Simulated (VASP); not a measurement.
# GeSe in VASP: further runs, part 2 of 2

VASP 6.6.1. Earlier steps stand in the parts before.

**4. Single point, rev-vdW-DF2**

INCAR

```
SYSTEM = GeSe
AGGAC    = 0.0          
ALGO     = Normal         ! electronic algorithm
DIPOL    = 0.5 0.5 0.500
EDIFF    = 1E-6           ! SCF threshold, eV
ENCUT    = 520            ! plane-wave cutoff, eV
GGA      = MK             ! functional
ICORELEVEL= 1            
IDIPOL   = 3            
ISIF     = 2              ! what is computed and relaxed
ISMEAR   = 0              ! smearing method
KPAR     = 4            
LASPH    = .TRUE.         ! aspherical terms in the spheres
LCHARG   = .FALSE.        ! write CHGCAR
LDIPOL   = .TRUE.       
LREAL    = .FALSE.        ! projectors in reciprocal space
LUSE_VDW = .TRUE.       
LVACPOTAV= .TRUE.       
LVHAR    = .TRUE.       
LWAVE    = .FALSE.        ! write WAVECAR
NELM     = 80             ! most SCF steps
PARAM1   = 0.1234       
PARAM2   = 0.711357     
PREC     = Accurate       ! precision mode
SIGMA    = 0.03           ! smearing width, eV
ZAB_VDW  = -1.8867
```

KPOINTS

```
k-points
0
G
  7 6 1
  0 0 0
```

POSCAR

```
GeSe                                    
1.0
    3.8897890000      0.0000000000      0.0000000000
    0.0000000000      4.3858030000      0.0000000000
    0.0000000000      0.0000000000     28.7778724900
  Ge              Se            
     6     6
Direct
     0.2500000000000000    0.1065472921293904    0.2631600551388587
     0.7500000000000000    0.6092806670648616    0.3554037993974326
     0.2500000000000000    0.3896358271982000    0.4518030944653214
     0.7500000000000000    0.8896358271982001    0.5481969055346787
     0.2500000000000000    0.1092806670648618    0.6445962006025673
     0.7500000000000000    0.6065472921293905    0.7368399448611413
     0.7500000000000000    0.5055900557330224    0.2671727801835618
     0.2500000000000000    0.0079553766525765    0.3504818029774391
     0.7500000000000000    0.9960027812219490    0.4599097042529135
     0.2500000000000000    0.4960027812219490    0.5400902957470864
     0.7500000000000000    0.5079553766525766    0.6495181970225609
     0.2500000000000000    0.0055900557330225    0.7328272198164384
```

Potentials or basis: VASP PAW PBE potentials, release 64 (Ge_d, Se).

Launch:

```sh
$ cat potpaw_PBE.64/Ge_d/POTCAR potpaw_PBE.64/Se/POTCAR > POTCAR
$ mpirun -np 4 vasp_std > vasp.out
```

OUTCAR:

```text
SYSTEM = GeSe
   EDIFF = 1E-6
   ENCUT = 520
   GGA = MK
   ISIF = 2
   ISMEAR = 0
   LASPH = .TRUE.
   LREAL = .FALSE.
   NELM = 80
   PREC = Accurate

 ion  position               nearest neighbor table
   1  0.250  0.107  0.263-   8 2.55   7 2.62   7 2.62
   2  0.750  0.609  0.355-   7 2.58   8 2.62   8 2.62
   3  0.250  0.390  0.452-  10 2.58   9 2.61   9 2.61
   4  0.750  0.890  0.548-   9 2.58  10 2.61  10 2.61
   5  0.250  0.109  0.645-  12 2.58  11 2.62  11 2.62
   6  0.750  0.607  0.737-  11 2.55  12 2.62  12 2.62
   7  0.750  0.506  0.267-   2 2.58   1 2.62   1 2.62
   8  0.250  0.008  0.350-   1 2.55   2 2.62   2 2.62
   9  0.750  0.996  0.460-   4 2.58   3 2.61   3 2.61
  10  0.250  0.496  0.540-   3 2.58   4 2.61   4 2.61
  11  0.750  0.508  0.650-   6 2.55   5 2.62   5 2.62
  12  0.250  0.006  0.733-   5 2.58   6 2.62   6 2.62

  LATTYP: Found a simple orthorhombic cell.
 ALAT       =     3.8897890000
 B/A-ratio  =     1.1275169424
 C/A-ratio  =     7.3983119624

  Lattice vectors:

 A1 = (   3.8897890000,   0.0000000000,   0.0000000000)
 A2 = (   0.0000000000,   4.3858030000,   0.0000000000)
 A3 = (   0.0000000000,   0.0000000000,  28.7778724900)

Analysis of symmetry for initial positions (statically):
=====================================================================
 Subroutine PRICEL returns:
 Original cell was already a primitive cell.

 Routine SETGRP: Setting up the symmetry group for a
 simple orthorhombic supercell.

 Subroutine GETGRP returns: Found  4 space group operations
 (whereof  1 operations were pure point group operations)
 out of a pool of  8 trial point group operations.

The static configuration has the point symmetry C_1 .
 The point group associated with its full space group is C_2v.

Analysis of symmetry for dynamics (positions and initial velocities):
=====================================================================
 Subroutine PRICEL returns:
 Original cell was already a primitive cell.

 Routine SETGRP: Setting up the symmetry group for a
 simple orthorhombic supercell.

 Subroutine GETGRP returns: Found  4 space group operations
 (whereof  1 operations were pure point group operations)
 out of a pool of  8 trial point group operations.

The dynamic configuration has the point symmetry C_1 .
 The point group associated with its full space group is C_2v.

 Subroutine INISYM returns: Found  4 space group operations
 (whereof  1 operations are pure point group operations),
 and found     1 'primitive' translations

----------------------------------------------------------------------------------------

                                     Primitive cell

  volume of cell :     490.9461

  direct lattice vectors                    reciprocal lattice vectors
     3.889789000  0.000000000  0.000000000     0.257083353  0.000000000  0.000000000
     0.000000000  4.385803000  0.000000000     0.000000000  0.228008417  0.000000000
     0.000000000  0.000000000 28.777872490     0.000000000  0.000000000  0.034748920

  length of vectors
     3.889789000  4.385803000 28.777872490     0.257083353  0.228008417  0.034748920

  position of ions in fractional coordinates (direct lattice)
     0.250000000  0.106547292  0.263160055
     0.750000000  0.609280667  0.355403799
     0.250000000  0.389635827  0.451803094
[... 97 lines left out ...]
   PSTRESS=    0.0 pullay stress
   NELECT =     120.0000    total number of electrons
   NUPDOWN=      -1.0000    fix difference up-down
   EMIN   =  10.00;   EMAX   =-10.00  energy-range for DOS
   EFERMI =   0.00;   METHOD = LEGACY
   ISMEAR =     0;   SIGMA  =   0.03  broadening in eV -4-tet -1-fermi 0-gaus
   EFERMI_NEDOS =   21; number of points for ismear=-14 and -15
   IALGO  =     38    algorithm
   IMIX   =      4    mixing-type and parameters
     AMIX     =   0.40;   BMIX     =  1.00
     AMIX_MAG =   1.60;   BMIX_MAG =  1.00
  volume/ion in A,a.u.               =      40.91       276.09
  Fermi-wavevector in a.u.,A,eV,Ry     =   1.023585  1.934295 14.255184  1.047726
  Thomas-Fermi vector in A             =   2.157326
   LORBIT       =      0    0 simple, 1 ext, 2 COOP (PROOUT), +10 PAW based schemes
   GGA     = MK    functional components
   LHFCALC =     F    Hartree Fock is set to
   AEXX    =    0.0000 exact exchange contribution
   IVDW_NL    =     1    kernel type
   BPARAM     = 6.3000
   IVDW    =     0    specifies the selected vdW correction
   LEPSILON=     F    determine dielectric tensor
   LRPA    =     F    only Hartree local field effects (RPA)
 non-spin polarized calculation
 Gauss-broadening in eV      SIGMA  =   0.03
  energy-cutoff  :      520.00
  volume of cell :      490.95
 maximum number of plane-waves:     13260
 NGX is ok and might be reduce to    30
   NGX = 15   NGY = 17   NGZ =107

 dipolmoment           0.000000      0.000000      0.000000 electrons x Angstroem

 number of electron     120.0000079 magnetization

 dipolmoment           0.000000      0.000000     -0.000000 electrons x Angstroem

 Free energy of the ion-electron system (eV)
  ---------------------------------------------------
  ext. energy  EPLUGINS =         0.00000000
  ---------------------------------------------------
  free energy    TOTEN  =       -24.51908341 eV

  energy without entropy =      -24.51908341  energy(sigma->0) =      -24.51908341

 the core state eigenenergies are
   1-  1s -10954.2816  2s  -1366.0304  2p  -1192.9028  3s   -162.9445  3p   -110.0768

   2-  1s -10954.3539  2s  -1366.0964  2p  -1192.9694  3s   -163.0108  3p   -110.1431

   3-  1s -10954.3300  2s  -1366.0725  2p  -1192.9454  3s   -162.9873  3p   -110.1196
[... 7 lines left out ...]
   7-  1s -12496.7998  2s  -1600.3261  2p  -1406.6732  3s   -207.0284  3p   -146.5007
       3d    -46.6891
   8-  1s -12496.9054  2s  -1600.4323  2p  -1406.7791  3s   -207.1414  3p   -146.6139
       3d    -46.8026
   9-  1s -12496.8604  2s  -1600.3865  2p  -1406.7335  3s   -207.0920  3p   -146.5644
       3d    -46.7529
  10-  1s -12496.8604  2s  -1600.3865  2p  -1406.7335  3s   -207.0920  3p   -146.5644
       3d    -46.7529
  11-  1s -12496.9054  2s  -1600.4323  2p  -1406.7791  3s   -207.1414  3p   -146.6139
       3d    -46.8026
  12-  1s -12496.7998  2s  -1600.3261  2p  -1406.6732  3s   -207.0284  3p   -146.5007
       3d    -46.6891

 E-fermi :   0.4191     XC(G=0):  -6.3372

 val. band max:        0.2223799459   @ k =   0.0000   0.3333   0.0000
 cond. band min:       1.2106035370   @ k =   0.0000   0.0000   0.0000
 fundamental gap:      0.9882235911
 Fermi energy:         0.4190560414

 k-point     1 :       0.0000    0.0000    0.0000
  band No.  band energies     occupation
      1     -24.3234      2.00000
      2     -24.3234      2.00000
      3     -24.3234      2.00000
      4     -24.3234      2.00000
      5     -24.3017      2.00000
      6     -24.2993      2.00000
[... 1189 lines left out ...]
     71       5.2107      0.00000
     72       5.2107      0.00000

------------------------ aborting loop because EDIFF is reached ----------------------------------------

  FORCE on cell =-STRESS in cart. coord.  units (eV):
  Direction    XX          YY          ZZ          XY          YZ          ZX
  --------------------------------------------------------------------------------------
  -------------------------------------------------------------------------------------
  Total        0.3164919     -0.1425149      0.0938675      0.0000000      0.0000000      0.0000000
  in kB        1.0328548     -0.4650899      0.3063317      0.0000000      0.0000000      0.0000000
  external PRESSURE =       0.2913655 kB  Pullay stress =       0.0000000 kB

 VOLUME and BASIS-vectors are now :
 -----------------------------------------------------------------------------
  energy-cutoff  :      520.00
  volume of cell :      490.95
      direct lattice vectors                 reciprocal lattice vectors
     3.889789000  0.000000000  0.000000000     0.257083353  0.000000000  0.000000000
     0.000000000  4.385803000  0.000000000     0.000000000  0.228008417  0.000000000
     0.000000000  0.000000000 28.777872490     0.000000000  0.000000000  0.034748920

 POSITION                                       TOTAL-FORCE (eV/Angst)
 -----------------------------------------------------------------------------------
      0.97245      0.46730      7.57319         0.000000      0.006324     -0.001319
      2.91734      2.67218     10.22777        -0.000000      0.000748     -0.004102
      0.97245      1.70887     13.00193         0.000000      0.001727      0.003733
      2.91734      3.90177     15.77594         0.000000      0.001727     -0.003733
      0.97245      0.47928     18.55011        -0.000000      0.000748      0.004102
      2.91734      2.66020     21.20469        -0.000000      0.006324      0.001319
      2.91734      2.21742      7.68866         0.000000      0.001026     -0.005140
      0.97245      0.03489     10.08612        -0.000000     -0.009911     -0.001219
      2.91734      4.36827     13.23522        -0.000000      0.000086     -0.000527
      0.97245      2.17537     15.54265        -0.000000      0.000086      0.000527
      2.91734      2.22779     18.69175        -0.000000     -0.009911      0.001219
      0.97245      0.02452     21.08921         0.000000      0.001026      0.005140
 -----------------------------------------------------------------------------------
    total drift:                                0.000000      0.004917     -0.000023

  FREE ENERGIE OF THE ION-ELECTRON SYSTEM (eV)
  ---------------------------------------------------
  free  energy   TOTEN  =       -24.5190834117 eV

  energy  without entropy=      -24.5190834117  energy(sigma->0) =      -24.51908341

Total vdW correction in eV:     20.7643598

 vacuum level on the upper side and lower side of the slab         5.060         5.060
```

It took 9.8 min on 4 MPI ranks of Intel Xeon 6975P-C (Granite Rapids), shared host; peak memory 1.8 GiB.

What came out:

```
Free energy                            : -24.5191 eV
Largest force                          : 0.010 eV/Å
Band gap on the k mesh                 : 0.99 eV, indirect (least direct gap 1.19 eV)
Ionisation potential of the upper face : 4.84 eV
```

Forces in eV/Å, atoms in the order of the input:
```
Ge   0.000  0.006 -0.001
Ge   0.000  0.001 -0.004
Ge   0.000  0.002  0.004
Ge   0.000  0.002 -0.004
Ge   0.000  0.001  0.004
Ge   0.000  0.006  0.001
Se   0.000  0.001 -0.005
Se   0.000 -0.010 -0.001
Se   0.000  0.000 -0.001
Se   0.000  0.000  0.001
Se   0.000 -0.010  0.001
Se   0.000  0.001  0.005
```

Core levels (eV, on the scale of the bands):
| atom | levels |
| --- | --- |
| 1 Ge | 1s -10954.3, 2s -1366.0, 2p -1192.9, 3s -162.9, 3p -110.1 |
| 2 Ge | 1s -10954.4, 2s -1366.1, 2p -1193.0, 3s -163.0, 3p -110.1 |
| 3 Ge | 1s -10954.3, 2s -1366.1, 2p -1192.9, 3s -163.0, 3p -110.1 |
| 4 Ge | 1s -10954.3, 2s -1366.1, 2p -1192.9, 3s -163.0, 3p -110.1 |
| 5 Ge | 1s -10954.4, 2s -1366.1, 2p -1193.0, 3s -163.0, 3p -110.1 |
| 6 Ge | 1s -10954.3, 2s -1366.0, 2p -1192.9, 3s -162.9, 3p -110.1 |

Caveat: the PAW data sets were made with another functional, which shifts forces and pressure a little.
